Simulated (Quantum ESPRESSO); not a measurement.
The system is CuPt.

```xyz
2
Lattice="1.3623 0.7865 4.2445 -1.3623 0.7865 4.2445 0.0000 -1.5730 4.2445" Properties=species:S:1:pos:R:3 pbc="T T T"
Pt    0.0000    0.0000    6.3667
Cu    0.0000    0.0000    0.0000
```

The cell comes from a database or a generator and needn't be the stable form of this composition.

| Property | Result |
| --- | --- |
| Program | Quantum ESPRESSO 7.5 |
| Task | relaxation of cell and atoms |
| Functional | PBEsol |
| Dispersion | D3(BJ) |
| Potentials or basis | GBRV 1.5 PBEsol |
| Cutoff | 762 eV |
| Density cutoff | 6095 eV |
| k mesh | 8 × 8 × 8 |
| Occupations | fermi-dirac, width 0.05 eV |
| Spin | no spin polarisation |

At the start: pressure -9.2 GPa; volume 13.64 Å³/atom.

How do energy, volume and symmetry change on relaxing?

Over 6 steps the energy falls by 14.8 meV/atom and the volume is 13.10 Å³/atom (-4.0 %); space group R-3m (No. 166, to 0.05 Å).

The path:
| step | energy change (eV) | largest force (eV/Å) | pressure (GPa) | volume (Å³) |
| --- | --- | --- | --- | --- |
| 1 | 0.0000 | 0.0000 | -9.18 | 27.29 |
| 2 | -0.0198 | 0.0000 | -5.55 | 26.83 |
| 3 | -0.0295 | 0.0000 | 0.15 | 26.18 |
| 4 | -0.0296 | 0.0000 | 0.00 | 26.20 |
| 5 | -0.0296 | 0.0000 | -0.09 | 26.21 |
| 6 | -0.0296 | 0.0000 | -0.08 | 26.20 |

Final structure:
```
Pt Cu
1.0
     1.34496    0.77651    4.18191
    -1.34496    0.77651    4.18191
     0.00000   -1.55302    4.18191
Pt Cu
1 1
Direct
  0.50000 0.50000 0.50000
  0.00000 0.00000 0.00000
```

Caveat: the k mesh is coarse; pairwise dispersion overbinds metals, which lowers pressure and volume.

Timing: the PBEsol+D3(BJ) cell relaxation behind this (2 atoms in its input) took 13 min of wall time on 2 MPI ranks of Intel Xeon at 2.5 GHz (Skylake/Cascade Lake). The host was shared with other jobs.
